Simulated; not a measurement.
HfPd:

```
Hf Pd
1.0
     3.30558    0.00000    0.00000
     0.00000    3.30558    0.00000
     0.00000    0.00000    3.30558
Hf Pd
1 1
Direct
  0.00000 0.00000 0.00000
  0.50000 0.50000 0.50000
```

The cell comes from a database or a generator and needn't be the stable form of this composition.

* Program: an electronic-structure code
* Task: relaxation of cell and atoms
* Functional: BLYP
* Dispersion: D3(BJ)
* Potentials or basis: all-electron LAPW, scalar-relativistic
* Basis error allowed: 0.001 eV/atom
* k mesh: 8 × 8 × 8
* Occupations: fermi-dirac, width 0.05 eV
* Spin: no spin polarisation

At the start: volume 18.06 Å³/atom.

Task: Where does the relaxation end?

Result: Over 4 steps the energy falls by 2.3 meV/atom and the volume is 17.77 Å³/atom (-1.6 %); space group Pm-3m (No. 221, to 0.05 Å).

Step by step:
```
step  energy change (eV)  largest force (eV/Å)  volume (Å³)
   1              0.0000                0.0000        36.12
   2             -0.0046                0.0000        35.58
   3             -0.0047                0.0000        35.54
   4             -0.0047                0.0000        35.54
```

Final structure:
```xyz
2
Lattice="3.2879 0.0000 0.0000 0.0000 3.2879 0.0000 0.0000 0.0000 3.2879" Properties=species:S:1:pos:R:3 pbc="T T T"
Hf    0.0000    0.0000    0.0000
Pd    1.6439    1.6439    1.6439
```

The BLYP+D3(BJ) cell relaxation behind this (2 atoms in its input) took 37 s of wall time on one thread of Intel Xeon 6975P-C (Granite Rapids), with a peak memory of 0.39 GiB. The command was `dft run input.yaml --threads 1 --pin off --max-ram 3072MiB --backend cpu --events-out ev --progress --plain --runs-dir out`. The host was shared, so the time is rough. The program was a development build.
